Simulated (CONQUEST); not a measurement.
Crystal: BeNi.

```
Ni Be
1.0
     2.58700    0.00000    0.00000
     0.00000    2.58700    0.00000
     0.00000    0.00000    2.58700
Ni Be
1 1
Direct
  0.50000 0.50000 0.50000
  0.00000 0.00000 0.00000
```

The cell comes from a database or a generator and needn't be the stable form of this composition.

```yaml
Program: CONQUEST 1.3
Task: single point
Functional: PBE
Potentials_or_basis: PseudoDojo NC PBE, DZP, grid cutoff 150 Ha
k_mesh: 7 × 7 × 7
Occupations: fermi-dirac, width 0.05 eV
Spin: collinear spin, ferromagnetic start
Starting_moments: "[1.0, 0.0] μB"
```

On this cell: pressure 9.0 GPa; largest force zero by symmetry; net moment 0.00 μB per cell; band gap on the k mesh none (metal or under the smearing width).

The same run follows on a disturbed copy (atoms moved at random, drawn with an rms of 0.05 Å):

```xyz
2
Lattice="2.5870 0.0000 0.0000 0.0000 2.5870 0.0000 0.0000 0.0000 2.5870" Properties=species:S:1:pos:R:3 pbc="T T T"
Ni    1.3218    1.3200    1.2858
Be    2.5355    0.0345    2.5401
```

Q: What changes?

A: The energy (extrapolated to zero smearing) moves by +18.0 meV/atom; pressure 8.2 GPa; largest force 0.726 eV/Å; net moment 0.00 μB per cell; band gap on the k mesh none (metal or under the smearing width).

Forces on the atoms (eV/Å):
```
Ni  -0.647  0.068 -0.323
Be   0.620 -0.081  0.306
```

Stress tensor (GPa, compression positive):
```
 7.82 -0.58  0.69
-0.58  8.74  0.16
 0.69  0.16  8.05
```

Caveats: the basis of atomic orbitals isn't converged, which shifts pressures, moduli and gaps.

Run times: of two timed runs behind this (PBE single point), the shorter needed 4 min of wall time and the longer 4.7 min, on one thread of Intel Xeon Platinum 8259CL (Skylake/Cascade Lake). Launch command: `OMP_NUM_THREADS=1 Conquest`. The hosts were shared, so the times are rough.
